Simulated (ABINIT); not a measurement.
GaAs:

```xyz
2
Lattice="2.6751 0.0000 0.0000 0.0000 5.2695 0.0000 0.0000 0.0000 2.8221" Properties=species:S:1:pos:R:3 pbc="T T T"
As    0.0000    0.0000    0.0017
Ga    0.0000    2.6347    1.8326
```

Measurements of this composition are mostly on another form, of space group No. 216.

Base run:

- Program: ABINIT 10.8.3 (patched build)
- Functional: LDA
- Potentials or basis: JTH PAW PBE v2.0
- Cutoff: 544 eV
- k mesh: 10 × 5 × 9
- Occupations: fermi-dirac, width 0.05 eV
- Spin: no spin polarisation

Its results: band gap on the k mesh none (metal or under the smearing width); pressure -5.1 GPa; largest force 0.098 eV/Å.

Question: The run is repeated on the same cell with these changes: functional from LDA to PBEsol. What comes out?

Answer: Band gap on the k mesh none (metal or under the smearing width); pressure -3.5 GPa; largest force 0.072 eV/Å.

PBEsol binds less tightly than LDA, so the same cell stands under more pressure.

Caveats: the PAW data sets were made with another functional, which shifts forces and pressure a little.

Wall time of the runs with 2 atoms in the input: LDA single point, 55 s; PBEsol single point, 64 s. They ran on one thread of Arm Neoverse V1. Launch command: `abinit run.abi > log 2>&1`. This isn't a like-for-like benchmark. The hosts were shared with other jobs, which can slow a run.
